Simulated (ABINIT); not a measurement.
# CaC2 (I4/mmm) in ABINIT: notebook

Aim: see how the results for CaC2 move with the level of theory and the settings. Levels: PBEsol, LDA. Tasks: optical spectrum, G0W0 quasiparticle levels, one-shot levels of the hybrid HSE06.

Program: ABINIT 10.8.3 (patched build). These are calculated values, not measurements. Logs are shortened: lines on timing, memory, paths and dates and some standing lists are left out, and cuts for length are marked. The log counts tension as positive stress, the text compression.

**1. The crystal as given**

The structure is tetragonal, space group I4/mmm (No. 139). The conventional cell has a = 3.869 Å, b = 3.869 Å, c = 6.404 Å, α = 90.00°, β = 90.00°, γ = 90.00°. Around Ca (site symmetry 4/mmm) lie 10 C at 2.58 to 2.81 Å. C (site symmetry 4mm) is surrounded by 1 C at 1.25 Å.

The cell comes from a database or a generator and needn't be the stable form of this composition.

**2. Optical spectrum, PBEsol**

run.abi reads:

```
ndtset 3

pp_dirpath "./"
pseudos "Ca.upf, C.upf"

acell 3*1.0
rprim
    -3.6552945961     3.6552945961     6.0511132689
     3.6552945961    -3.6552945961     6.0511132689
     3.6552945961     3.6552945961    -6.0511132689
ntypat 2
znucl 20 6
natom 3
typat 1 2 2
xred
            0.0            0.0            0.0
   0.4021072800   0.4021072800            0.0
   0.5978927200   0.5978927200            0.0

ecut 37.0

ngkpt 12 12 12
nshiftk 1
shiftk 0.0 0.0 0.0
istwfk *1

ixc -116133

occopt 1

nstep 80
diemac 6.0

iomode 3
prteig 0
prtebands 0

nband1 9
tolvrs1 1.0e-12
prtden1 1
prtwf1 0
kptopt1 1

iscf2 -2
getden2 1
nband2 25
nbdbuf2 4
tolwfr2 1.0e-12
nstep2 120
prtden2 0
kptopt2 1

optdriver3 8
wfk_task3 "wfk_optics_fullbz"
getwfk3 2
nband3 21
kptopt3 1
prtevk3 1
inclvkb3 2
```

optic.abi reads:

```
&FILES
 ddkfile_1 = 'runo_DS3_1_EVK.nc',
 ddkfile_2 = 'runo_DS3_2_EVK.nc',
 ddkfile_3 = 'runo_DS3_3_EVK.nc',
 wfkfile = 'runo_DS3_WFK.nc'
/
&PARAMETERS
 broadening = 0.005512,
 domega = 0.002,
 maxomega = 0.8,
 scissor = 0.000000,
 tolerance = 0.002
/
&COMPUTATIONS
 num_lin_comp = 2,
 lin_comp = 11,33,
 num_nonlin_comp = 0
/
```

Potentials or basis: PseudoDojo NC SR PBEsol v0.4.1 standard.

The run is started by

```
$ abinit run.abi > log 2>&1
$ optic optic.abi > optic.log 2>&1
```

run.abo:

```text
.Version 10.8.3 of ABINIT
 DATASET    1 : space group I4/m m m (#139); Bravais tI (body-center tetrag.)
================================================================================
 Values of the parameters that define the memory need for DATASET  1.
     intxc =       0    ionmov =       0      iscf =       7    lmnmax =       6
     lnmax =       6     mgfft =      45  mpssoang =       3    mqgrid =    3001
     natom =       3  nloc_mem =       1    nspden =       1   nspinor =       1
    nsppol =       1      nsym =      16    n1xccc =    2501    ntypat =       2
    occopt =       1   xclevel =       2
       mpw =        3508          nfft =       91125          nkpt =         163
================================================================================
================================================================================
[... 13 lines left out ...]
 DATASET    3 : space group I4/m m m (#139); Bravais tI (body-center tetrag.)
================================================================================
 Values of the parameters that define the memory need for DATASET  3.
     intxc =       0    ionmov =       0      iscf =       7    lmnmax =       6
     lnmax =       6     mgfft =      45  mpssoang =       3    mqgrid =    3001
     natom =       3  nloc_mem =       1    nspden =       1   nspinor =       1
    nsppol =       1      nsym =      16    n1xccc =    2501    ntypat =       2
    occopt =       1   xclevel =       2
       mpw =        3508          nfft =       91125          nkpt =         163
================================================================================
================================================================================

--------------------------------------------------------------------------------
------------- Echo of variables that govern the present computation ------------
--------------------------------------------------------------------------------
 -outvars: echo values of preprocessed input variables --------
            acell      1.0000000000E+00  1.0000000000E+00  1.0000000000E+00 Bohr
              amu      4.00780000E+01  1.20110000E+01
           diemac      6.00000000E+00
             ecut      3.70000000E+01 Hartree
           getden1          0
           getden2          1
           getden3          0
           getwfk1          0
           getwfk2          0
           getwfk3          2
             iscf1          7
             iscf2         -2
             iscf3          7
                       outvar_i_n : Printing only first  50 k-points.
              ixc     -116133
           jdtset        1    2    3
                       outvar_i_n : Printing only first  50 k-points.
         kptrlatt       12    0    0      0   12    0      0    0   12
          kptrlen      8.77270703E+01
            natom           3
            nband1          9
            nband2         25
            nband3         21
           nbdbuf1          0
           nbdbuf2          4
           nbdbuf3          0
           ndtset           3
            ngfft          45      45      45
             nkpt         163
            nstep1         80
            nstep2        120
            nstep3         80
             nsym          16
           ntypat           2
        optdriver1          0
        optdriver2          0
        optdriver3          8
           prtden1          1
           prtden2          0
           prtden3          1
        prtebands           0
           prteig           0
           prtevk1          0
           prtevk2          0
           prtevk3          1
            prtwf1          0
            prtwf2          1
            prtwf3          1
            rprim     -3.6552945961E+00  3.6552945961E+00  6.0511132689E+00
                       3.6552945961E+00 -3.6552945961E+00  6.0511132689E+00
                       3.6552945961E+00  3.6552945961E+00 -6.0511132689E+00
          spgroup         139
           tolvrs1     1.00000000E-12
           tolvrs2     0.00000000E+00
           tolvrs3     0.00000000E+00
           tolwfr1     0.00000000E+00
           tolwfr2     1.00000000E-12
           tolwfr3     0.00000000E+00
            typat      1  2  2
         wfk_task1          0
         wfk_task2          0
         wfk_task3          7
[... 187 lines left out ...]
== DATASET  2 ==================================================================

--- !DatasetInfo
iteration_state: {dtset: 2, }
dimensions: {natom: 3, nkpt: 163, mband: 25, nsppol: 1, nspinor: 1, nspden: 1, mpw: 3508, }
cutoff_energies: {ecut:  37.0, pawecutdg:  -1.0, }
electrons: {nelect:   1.80000000E+01, charge:   0.00000000E+00, occopt:   1.00000000E+00, tsmear:   1.00000000E-02, }
meta: {optdriver: 0, ionmov: 0, optcell: 0, iscf: -2, paral_kgb: 0, }
...

 mkfilename : getden/=0, take file _DEN from output of DATASET   1.

 Real(R)+Recip(G) space primitive vectors, cartesian coordinates (Bohr,Bohr^-1):
 R(1)= -3.6552946  3.6552946  6.0511133  G(1)=  0.0000000  0.1367879  0.0826294
 R(2)=  3.6552946 -3.6552946  6.0511133  G(2)=  0.1367879  0.0000000  0.0826294
 R(3)=  3.6552946  3.6552946 -6.0511133  G(3)=  0.1367879  0.1367879  0.0000000
 Unit cell volume ucvol=  3.2340002E+02 bohr^3
 Angles (23,13,12)=  1.25317110E+02  1.25317110E+02  8.10134475E+01 degrees

 getcut: wavevector=  0.0000  0.0000  0.0000  ngfft=  45  45  45
         ecut(hartree)=     37.000   => boxcut(ratio)=   2.01976
--------------------------------------------------------------------------------

================================================================================
 Non-SCF case, kpt    1 (  0.00000  0.00000  0.00000), residuals and eigenvalues=
  1.85E-13  1.96E-13  1.97E-13  4.39E-13  7.15E-13  4.30E-13  2.74E-13  7.81E-13
  7.37E-13  4.08E-13  2.16E-13  1.90E-13  4.35E-13  2.75E-13  8.11E-13  3.46E-13
  3.05E-13  5.33E-13  2.80E-13  9.19E-13  7.48E-13  6.03E-12  1.74E-09  1.70E-08
  1.59E-10
 -1.3107E+00 -6.1560E-01 -6.1560E-01 -6.1132E-01 -3.5808E-01  1.5878E-02
  3.4188E-02  7.9086E-02  7.9086E-02  2.3216E-01  2.3216E-01  2.7401E-01
  3.0502E-01  3.3165E-01  4.5578E-01  4.5578E-01  4.7807E-01  5.1260E-01
  5.8520E-01  6.8268E-01  7.4220E-01  7.4220E-01  8.1304E-01  8.2179E-01
  8.8252E-01
 prteigrs : prtvol=0 or 1, do not print more k-points.

--- !ResultsGS
iteration_state: {dtset: 2, }
comment   : Summary of ground state results
lattice_vectors:
- [ -3.6552946,   3.6552946,   6.0511133, ]
- [  3.6552946,  -3.6552946,   6.0511133, ]
- [  3.6552946,   3.6552946,  -6.0511133, ]
lattice_lengths: [   7.95854,    7.95854,    7.95854, ]
lattice_angles: [125.317, 125.317,  81.013, ] # degrees, (23, 13, 12)
lattice_volume:   3.2340002E+02
convergence: {deltae:  0.000E+00, res2:  0.000E+00, residm:  9.995E-13, diffor:  0.000E+00, }
etotal    :  -5.06438905E+01
entropy   :   0.00000000E+00
fermie    :   1.15799605E-01
cartesian_stress_tensor: null
pressure_GPa: null
xred      :
- [  0.0000E+00,   0.0000E+00,   0.0000E+00, Ca]
- [  4.0211E-01,   4.0211E-01,   5.1006E-18,  C]
- [  5.9789E-01,   5.9789E-01,   7.5841E-18,  C]
cartesian_forces: null
force_length_stats: {min: null, max: null, mean: null, }
...

 Integrated electronic density in atomic spheres:
 ------------------------------------------------
 Atom  Sphere_radius  Integrated_density
    1        2.00000          7.57153197
    2        2.00000          4.22207531
    3        2.00000          4.22207531
================================================================================

 ----iterations are completed or convergence reached----

 Mean square residual over all n,k,spin=   50.230E-14; max=  99.952E-14
 reduced coordinates (array xred) for    3 atoms
       0.000000000000      0.000000000000      0.000000000000
       0.402107280000      0.402107280000      0.000000000000
       0.597892720000      0.597892720000      0.000000000000

 cartesian coordinates (angstrom) at end:
    1      0.00000000000000     0.00000000000000     0.00000000000000
    2      0.00000000000000    -0.00000000000000     2.57518448220684
    3      0.00000000000000    -0.00000000000000     3.82903799843773
 length scales=  1.000000000000  1.000000000000  1.000000000000 bohr
              =  0.529177210544  0.529177210544  0.529177210544 angstroms
 Eigenvalues (hartree) for nkpt= 163  k points:
 kpt#   1, nband= 25, wtk=  0.00058, kpt=  0.0000  0.0000  0.0000 (reduced coord)
  -1.31068   -0.61560   -0.61560   -0.61132   -0.35808    0.01588    0.03419    0.07909
   0.07909    0.23216    0.23216    0.27401    0.30502    0.33165    0.45578    0.45578
   0.47807    0.51260    0.58520    0.68268    0.74220    0.74220    0.81304    0.82179
   0.88252
 prteigrs : prtvol=0 or 1, do not print more k-points.
[... 4 lines left out ...]
--- !DatasetInfo
iteration_state: {dtset: 3, }
dimensions: {natom: 3, nkpt: 163, mband: 21, nsppol: 1, nspinor: 1, nspden: 1, mpw: 3508, }
cutoff_energies: {ecut:  37.0, pawecutdg:  -1.0, }
electrons: {nelect:   1.80000000E+01, charge:   0.00000000E+00, occopt:   1.00000000E+00, tsmear:   1.00000000E-02, }
meta: {optdriver: 8, wfk_task: 7, }
...

 mkfilename : getwfk/=0, take file _WFK from output of DATASET   2.

--------------------------------------------------------------------------------

 Computation of velocity matrix elements (DDK)

 Parameters extracted from the Abinit header:
    ecut:     37.0
    nkpt:    1728
    mband:   25
    nsppol:  1
    nspinor: 1
    useylm:  0
    inclvkb: 2
    bmin: 1, bmax: 25
    Computing diagonal and off-diagonal matrix elements
    Between band index bmin: 1, bmax: 25

== END DATASET(S) ==============================================================
================================================================================

 -outvars: echo values of variables after computation  --------
            acell      1.0000000000E+00  1.0000000000E+00  1.0000000000E+00 Bohr
           etotal1    -5.0643890531E+01
           etotal3     0.0000000000E+00
            fcart1    -0.0000000000E+00 -0.0000000000E+00 -0.0000000000E+00
                      -2.7548607451E-19  1.4592374015E-18 -1.4706869324E-02
                       2.7548607451E-19 -1.4592374015E-18  1.4706869324E-02
            fcart3     0.0000000000E+00  0.0000000000E+00  0.0000000000E+00
                       0.0000000000E+00  0.0000000000E+00  0.0000000000E+00
                       0.0000000000E+00  0.0000000000E+00  0.0000000000E+00
            rprim     -3.6552945961E+00  3.6552945961E+00  6.0511132689E+00
                       3.6552945961E+00 -3.6552945961E+00  6.0511132689E+00
                       3.6552945961E+00  3.6552945961E+00 -6.0511132689E+00
           strten1     6.8508938836E-05  6.8508938836E-05  5.1465838951E-06
                       0.0000000000E+00  0.0000000000E+00  0.0000000000E+00
           strten3     0.0000000000E+00  0.0000000000E+00  0.0000000000E+00
                       0.0000000000E+00  0.0000000000E+00  0.0000000000E+00
           xangst      0.0000000000E+00  0.0000000000E+00  0.0000000000E+00
                       3.8719148130E-17 -1.8986798674E-17  2.5751844822E+00
                       1.1344377451E-16 -8.4103773281E-17  3.8290379984E+00
             xred      0.0000000000E+00  0.0000000000E+00  0.0000000000E+00
                       4.0210728000E-01  4.0210728000E-01  5.1006471999E-18
                       5.9789272000E-01  5.9789272000E-01  7.5841447788E-18
 Calculation completed.
```

Run time: 7.1 min. Hardware: 1 thread of Intel Xeon 6975P-C (Granite Rapids), shared host; peak memory 2.5 GiB.

What came out:

* Free energy: -1378.0905 eV
* Pressure: -1.4 GPa
* Largest force: 0.756 eV/Å

Forces in eV/Å, atoms in the order of the input:
```
Ca   0.000  0.000  0.000
C    0.000  0.000 -0.756
C    0.000  0.000  0.756
```

Dielectric function (mean over the directions given):
| energy (eV) | real part | imaginary part |
| --- | --- | --- |
| 0.33 | 4.54 | 0.01 |
| 0.76 | 4.59 | 0.03 |
| 1.31 | 4.73 | 0.05 |
| 1.74 | 4.93 | 0.09 |
| 2.29 | 5.40 | 0.26 |
| 2.83 | 5.92 | 0.90 |
| 3.27 | 5.78 | 1.71 |
| 3.81 | 5.75 | 2.34 |
| 4.25 | 5.55 | 2.81 |
| 4.79 | 4.90 | 3.87 |
| 5.33 | 4.00 | 3.98 |
| 5.77 | 3.21 | 3.71 |
| 6.31 | 3.47 | 3.76 |
| 6.75 | 3.29 | 3.74 |
| 7.29 | 3.08 | 4.57 |
| 7.84 | 2.18 | 4.88 |
| 8.27 | 1.41 | 5.29 |
| 8.82 | 0.13 | 4.53 |
| 9.36 | -0.21 | 3.56 |
| 9.80 | -0.23 | 3.07 |
| 10.34 | -0.38 | 3.06 |
| 10.78 | -0.81 | 2.65 |
| 11.32 | -0.76 | 1.76 |
| 11.86 | -0.50 | 1.26 |
| 12.30 | -0.09 | 1.11 |
| 12.84 | 0.03 | 1.24 |
| 13.28 | -0.03 | 1.15 |
| 13.82 | -0.07 | 1.05 |
| 14.37 | 0.00 | 0.81 |
| 14.80 | 0.18 | 0.66 |
| 15.35 | 0.24 | 0.62 |
| 15.89 | 0.35 | 0.56 |
| 16.33 | 0.51 | 0.52 |
| 16.87 | 0.48 | 0.61 |
| 17.31 | 0.53 | 0.49 |
| 17.85 | 0.65 | 0.48 |
| 18.39 | 0.64 | 0.53 |
| 18.83 | 0.66 | 0.43 |
| 19.38 | 0.79 | 0.40 |
| 19.92 | 0.90 | 0.46 |

Caveat: spectra need much finer meshes, so this one isn't converged; independent-particle spectra lack excitons.

(Part 1 of 2 ends here.)
